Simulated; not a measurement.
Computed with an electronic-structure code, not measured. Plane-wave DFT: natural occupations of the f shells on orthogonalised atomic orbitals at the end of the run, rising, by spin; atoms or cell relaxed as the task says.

```
cell
1.0
    -3.9597   -3.9597    0.0000
     3.9597   -3.9597    0.0000
     0.0000    0.0000    8.7649
Eu Cu S F
4 3 4 4
Direct
  0.7500 0.2500 0.3269
  0.2500 0.7500 0.3269
  0.7500 0.7500 0.6731
  0.2500 0.2500 0.6731
  0.5000 0.0000 0.0000
  0.4975 0.4981 0.9974
  0.0019 0.9961 0.0003
  0.2416 0.7528 0.8427
  0.7469 0.2557 0.8353
  0.2502 0.2543 0.1661
  0.7488 0.7538 0.1677
  0.0000 0.5000 0.5000
  0.5000 0.0000 0.5000
  0.5000 0.5000 0.5000
  0.0000 0.0000 0.5000
```

Starting moments (μB): Eu number 1 7.41, Eu number 2 7.41, Eu number 3 7.41, Eu number 4 7.41; others 0.

cell charge: 0 e
spin: collinear
scf start: atoms
lower state search: off
functional: PBE
wave cutoff: 420 eV
k mesh: 3, 3, 2
k shift: 0, 0, 0.5 mesh steps
gaussian smearing: 0.02 eV
task: relax atoms

```json
{"hubbard element": "Eu", "hubbard shell": "f", "hubbard u eff (eV)": "4"}
{"hubbard element": "Cu", "hubbard shell": "d", "hubbard u eff (eV)": "4"}
```

Q: How are the f shells occupied at the end?

A: 

```tsv
shell atom	shell element	shell spin	shell occupation 1 (e)	shell occupation 2 (e)	shell occupation 3 (e)	shell occupation 4 (e)	shell occupation 5 (e)	shell occupation 6 (e)	shell occupation 7 (e)
1	Eu	up	0.86	0.99	0.99	1	1	1	1
1	Eu	down	0	0	0	0	0	0	0
2	Eu	up	0.86	0.99	0.99	1	1	1	1
2	Eu	down	0	0	0	0	0	0	0
3	Eu	up	0.86	0.99	0.99	1	1	1	1
3	Eu	down	0	0	0	0	0	0	0
4	Eu	up	0.86	0.99	0.99	1	1	1	1
4	Eu	down	0	0	0	0	0	0	0
```

Caveats: a carrier lies in a band of the host or at its edge, so the energy may hold band filling; bands were filled unevenly over the k points at some point of the run; open f or d shells may hold a state above the lowest; the supercell is small; state may not be the lowest.

Time and hardware: 5 timed runs behind this (inputs of 8 to 16 atoms) needed 6.1 s to 7.9 min of wall time each (median 40 s), on 8 threads of Arm Neoverse V2. For example: PBE+U single point (16 atoms), 6.1 s; PBE+U cell relaxation (2 runs, 8 atoms), 40 s to 2 min each; PBE+U relaxation (15 atoms), 7.9 min. Launch command: `dft run input.yaml --threads 8 --pin off --max-ram 14336MiB --backend cpu --events-out ev --progress --plain --runs-dir out`. This isn't a like-for-like benchmark. The machines were shared, so the times are rough. The program was a development build.
